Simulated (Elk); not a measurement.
The system is GaSe.

```xyz
4
Lattice="1.8871 1.0895 8.7047 -1.8871 1.0895 8.7047 0.0000 -2.1790 8.7047" Properties=species:S:1:pos:R:3 pbc="T T T"
Se    0.0000    0.0000   15.0411
Se    0.0000    0.0000   19.7859
Ga    0.0000    0.0000   24.9008
Ga    0.0000    0.0000    1.2225
```

Measurements of this composition are mostly on another form, of space group No. 187.

Base run:

| Item | Value |
| --- | --- |
| Program | Elk 11.2.3 (patched build) |
| Functional | PBEsol |
| Potentials or basis | APW+lo |
| rgkmax | 8 |
| k mesh | 8 × 8 × 8 |
| Occupations | fermi-dirac, width 0.05 eV |
| Spin | no spin polarisation |

Its results: band gap on the k mesh 1.24 eV, direct.

The run is repeated on the same cell with these changes: functional from PBEsol to TB-mBJ. What comes out?

Band gap on the k mesh 2.39 eV, indirect (least direct gap 2.44 eV).

Caveats: some core charge leaks from the spheres; this is a model potential without an energy functional, so only levels have meaning (some runs).

A k mesh can miss the band edges.

Wall-clock times with 4 atoms in the input: PBEsol band structure, 6.3 min; TB-mBJ band structure, 50 min. They ran on 8 threads of Intel Xeon at 2.5 GHz (Skylake/Cascade Lake). Launch command: `OMP_NUM_THREADS=8 elk`. Each time covers all that its run computed. The hosts were shared, so the times are rough.
